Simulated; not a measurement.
# ErSi2 (P6/mmm): single point with PBEsol

Aim: the single point of ErSi2 with PBEsol.

Everything below comes from runs of the program. Logs are shortened: lines on timing, memory, paths and dates and some standing lists are left out, and cuts for length are marked.

### Step 1. The structure

It takes space group P6/mmm (No. 191, hexagonal). The conventional cell has a = 4.070 Å, b = 4.070 Å, c = 3.862 Å, α = 90.00°, β = 90.00°, γ = 120.00°. Er (site symmetry 6/mmm) is surrounded by 12 Si at 3.04 Å. Si (site symmetry -6m2) is surrounded by 3 Si at 2.35 Å.

The cell comes from a database or a generator and needn't be the stable form of this composition.

### Step 2. Single point, PBEsol, collinear spin, ferromagnetic start

Contents of input.yaml:

```yaml
crystal:
  lattice:
    - [4.070070606, 0.0, 0.0]
    - [-2.035035303, 3.52478454, 0.0]
    - [0.0, 0.0, 3.8615268]
  atoms:
    - { symbol: Er, position: [0.0, 0.0, 0.0], spin: 4.5 }
    - { symbol: Si, position: [0.3333333333, 0.6666666667, 0.5] }
    - { symbol: Si, position: [0.6666666667, 0.3333333333, 0.5] }
hamiltonian:
  xc: pbesol
  pseudopotentials: { kind: paw }
magnetization:
  spin_polarized: true
kpoints:
  mp_grid: { grid: [8, 8, 7] }
scf:
  occupations: { method: fermi_dirac, width: 0.05 }
output:
  forces: true
  stress: true
  eigenvalues: true
```

Potentials or basis: built-in PAW.

Started as:

```console
$ dft run input.yaml --threads 2 --pin off --max-ram 5632MiB --backend cpu --events-out ev --progress --plain --runs-dir out
```

The log of the run:

```text
Warning: where an SCF of this run starts from atoms to list the orders of its open shells, Er (site 0, from 0) starts with 2.52 μB on its 4f shell and 0.52 μB on its 5d shell, in the place of the 4.50 μB that the deck gives it: its open shells can hold no more by Hund's first rule. To start from spheres of the given moment, type scf.initial_density.shell_occupations: []
Warning: RAYON_NUM_THREADS=2 ignored (pool sized by the plan → 2); use --threads N
Engine: dft, x86_64-unknown-linux-gnu
Pseudopotentials: kind: paw
Pseudopotential: Er, paw, valence charge 22, recommended cutoff 420 eV (normal), Er.paw
Pseudopotential: Si, paw, valence charge 4, recommended cutoff 420 eV (normal), Si.paw
Functional definition: PBEsol
  exchange = pbesol_x
  correlation = pbesol_c
Crystal: 3 atoms, lattice volume = 55.398 Å³
Basis set: ecut = 420 eV, 1117 PW (Γ), exchange–correlation on 60×60×54 points (8 copies of the dense FFT grid, shifted against one another)
Bands: 22, of which v1, the nominal top of the filled ones, is band 15 counted from 1 (14 counted from 0)
Symmetry: 24 space group operations
Space group: P6/mmm (ITA 191), of the structure as read, at distance tolerance 3.8e-5 Å
Magnetic group: BNS 191.233 (UNI 1463), of the structure as read, at distance tolerance 3.8e-5 Å
k-points: 40 of 448
Non-local potential: Er, projectors of the file, l = 0: 3, l = 1: 2, l = 2: 2, l = 3: 3
Non-local potential: Si, projectors of the file, l = 0: 2, l = 1: 2, l = 2: 2
PAW form: soft (Blöchl's): semilocal exchange-correlation on the pseudo side does not see the compensation charge
PAW frozen core: Er, regenerated for the run's functional, and the local potential with it (the file was generated under x = pbe(κ = 0.804, μ = 0.2195149727645171), c = pbe(β = 0.06672455060314922))
PAW frozen core: Si, regenerated for the run's functional, and the local potential with it (the file was generated under x = pbe(κ = 0.804, μ = 0.2195149727645171), c = pbe(β = 0.06672455060314922))
PAW one-centre angular grid: Er, 590 points (default); XC on 64 Gauss nodes
PAW one-centre angular grid: Si, 110 points (default); XC on 64 Gauss nodes
Initial density: superposition of atomic densities (chi_scale 0.1, normalization cell, long waves kept (reshape's long-wave potential 0.00 eV rms))
Starting moments: Σ|m| = 4.5 μB on 1 of 3 sites
Initial wavefunctions: pseudopotential atomic-orbital guess
Functional: x = pbesol(κ = 0.804, μ = 0.12345679012345678), c = pbesol(β = 0.046)
SCF iter   1: F=—  HF=-13219.484368 eV  |F-HF|=—  |Δ(HF+E_count)|=         —  Δρ=2.71e-2 (↑2.71e-2 ↓2.57e-2)  dr2=9.82e-1  dr2_m=2.98e-2  M=2.320 μB ∫|m|=2.590 μB  β_m=0.30  ethr=3.10e-3  ⟨swp⟩=6.6  Hψ=9274  notcnv=0
Mixer restart at iter 1: flushing history
preconditioner: auto → Kerker (q_TF=auto, 2.463 Å⁻¹)  [metal: Δε(μ)=0.002 eV  Ē_g=9.928 eV  σ=0.050 eV  W_gap=0.01  n_scr=20 (ndim 8)  ℏωp=26.4 eV  f_vac=0.000  D(μ)=18.41/eV (n_scr^D=404)]
spin=Collinear: Kerker preconditioning applied to the charge; magnetization (m = ρ↑ − ρ↓) channel mixes plain (no charge-response kernel on spin).
SCF iter   2: F=—  HF=-13218.150993 eV  |F-HF|=—  |Δ(HF+E_count)|=    1.33e0  Δρ=1.48e-2 (↑1.48e-2 ↓1.32e-2)  dr2=2.58e-1  dr2_m=1.76e-2  M=2.275 μB ∫|m|=2.590 μB  β_m=0.38  ethr=3.10e-3  ⟨swp⟩=2.2  Hψ=3456  notcnv=0  defer=20
[... 59 lines left out ...]
SCF iter   3: F=—  HF=-13218.237863 eV  |F-HF|=—  |Δ(HF+E_count)|=   3.89e-5  Δρ=3.49e-4 (↑3.65e-5 ↓3.49e-4)  dr2=7.40e-5  dr2_m=1.33e-5  M=2.231 μB ∫|m|=2.643 μB  ethr=1.00e-6  ⟨swp⟩=1.4  Hψ=22184  notcnv=0
SCF iter   4: F=—  HF=-13218.237865 eV  |F-HF|=—  |Δ(HF+E_count)|=   2.64e-6  Δρ=4.45e-5 (↑6.43e-6 ↓4.45e-5)  dr2=1.23e-6  dr2_m=1.98e-7  M=2.232 μB ∫|m|=2.647 μB  ethr=4.92e-7  ⟨swp⟩=1.0  Hψ=21696  notcnv=0
SCF iter   5: F=—  HF=-13218.237887 eV  |F-HF|=—  |Δ(HF+E_count)|=   2.16e-5  Δρ=2.08e-5 (↑2.08e-5 ↓1.52e-5)  dr2=1.76e-7  dr2_m=7.92e-8  M=2.232 μB ∫|m|=2.647 μB  ethr=8.55e-9  ⟨swp⟩=1.8  Hψ=37385  notcnv=0
SCF iter   6: F=-13218.237895 eV  HF=-13218.237895 eV  |F-HF|=9.20e-10  |Δ(HF+E_count)|=   8.43e-6  Δρ=5.86e-6 (↑5.86e-6 ↓4.11e-6)  dr2=1.37e-8  dr2_m=4.26e-9  M=2.232 μB ∫|m|=2.647 μB  ethr=3.33e-10  ⟨swp⟩=2.5  Hψ=36286  notcnv=0
an SCF along what the orbitals of the run's state read of its open shells (or to have them read: on a GPU, or by another smearing), with 22 of the crystal's symmetry operations given up (226 k-points in place of 40), reached no lower state that the run goes on to. This is no proof of a minimum
SCF converged after 22 iterations
Magnetization: 2.2318 μB (16.1159 up, 13.8841 down)
Absolute magnetization: 2.6420 μB (∫|ρ↑−ρ↓|, with the PAW one-centre terms)
Spin contamination: 0.1743 ħ² per cell (⟨S²⟩ above its minimum at these occupations)
Per-site moments (μB) at R_I (Å): [(2.42812735368446, 1.2545475433726212), (-0.03267028315319891, 0.9693157484989445), (-0.03267028315319885, 0.9693157484989445)]
Free energy (F): -13218.237895 eV
Harris-Foulkes:  -13218.237895 eV  (|F-HF|=6.31e-8)
Internal energy: -13218.192495 eV  (E = F + TS)
E sigma→0 (E₀):  -13218.215195 eV
Entropy (-TS):   -0.045400 eV (-15.133 meV/atom)
Fermi energy:    12.480086 eV
--- Per-component energies (eV) ---
  E_band       = 69.266099
  E_kinetic    = 465.214265
  E_local      = -4965.497291  (includes V_loc(G=0)·N_el)
  E_nonlocal   = 723.950757
  E_hartree    = 2154.600563
  E_xc         = -306.680793
  E_vxc        = -325.838856  (∫ρ·V_xc dr)
  E_paw        = -8012.702313  (= ΣΔE_a)
  E_vpaw       = -137.779941  (= ΣTr[D̂ρ^β])
  E_aug_tail   = 0.000013  (compensation charges beyond the density's cutoff)
  E_ewald      = -3278.109526
  E_core_change = 1.031830  (= ΣΔE_core)
  E_smearing   = -0.045400  (= −TS)
  E_closure    = 0.000000  (closes the sum)
  Σ components = -13218.237895   (vs F -13218.237895, Δ=0.00e0)
--- Forces (eV/Å), atoms counted from 1 ---
  atom   1  Er     0.00000000     0.00000000     0.00000000
  atom   2  Si    -0.01327392    -0.00766370    -0.00000000
  atom   3  Si     0.01327392     0.00766370     0.00000000
  max |Σ_I F_I| component: 0.00e0 eV/Å
--- Stress (GPa, compression-positive) ---
       -3.423463      -0.231457      -0.072185
       -0.231457      -3.156200       0.125028
       -0.072196       0.125046      -0.544757
  P = ⅓ Tr σ = -2.3748 GPa (-23.748 kbar)
--- Band table (eV; the first three rows and the last of 258) ---
  k-point 0 ↑: bands = ["-36.6643", "-10.7793", "-10.7141", "-10.7054", "0.3467", "9.1480", "9.1486", "9.6104", "9.6867", "9.9567", "10.4278", "10.4665", "10.4754", "10.6081", "11.0864", "11.5431", "11.6880", "13.9030", "13.9113", "16.1530", "16.1577", "16.7828"]
  k-point 1 ↑: bands = ["-36.6633", "-10.8157", "-10.7150", "-10.7016", "0.5364", "9.1230", "9.2251", "9.2326", "9.7301", "9.9382", "10.0189", "10.4894", "10.4963", "10.5156", "10.6141", "11.7905", "12.9908", "13.1741", "13.1816", "16.4213", "16.4247", "17.2426"]
  k-point 2 ↑: bands = ["-36.6612", "-10.9030", "-10.7096", "-10.6929", "1.0196", "7.6202", "9.3739", "9.3977", "9.7984", "9.8630", "10.2034", "10.5288", "10.5336", "10.6484", "10.6726", "12.0925", "12.2384", "12.2451", "14.7155", "14.9043", "14.9091", "16.4388"]
  k-point 128 ↓: bands = ["-35.6160", "-10.2169", "-10.1325", "-10.0178", "2.6859", "4.8058", "8.0655", "9.3896", "9.4805", "11.6580", "11.8827", "11.8887", "11.9745", "12.0972", "12.6099", "12.6232", "13.0019", "16.5725", "16.6488", "17.4415", "17.9520", "18.3302"]
```

Wall time 5 min (2 threads of Intel Xeon at 2.50GHz (Skylake/Cascade Lake), shared host); peak memory 1.5 GiB.

What came out:

- Free energy: -13218.2379 eV
- Pressure: -2.4 GPa
- Band gap on the k mesh: none (metal or under the smearing width)
- Net moment: 2.23 μB per cell
- Absolute moment: 2.64 μB per cell
- Site moments: Er +2.43; Si -0.03 μB

Caveat: the magnetic or orbital state may not be the lowest; spin-orbit coupling is left out, which moves the levels of the heavy elements; without U or exact exchange the f levels are misplaced, which can close gaps and shift moments and volumes; the PAW data sets come from PBE, with cores solved anew for the run's functional, which leaves a small shift of forces and pressure. The state reached can hang on the start; a lower one may exist.
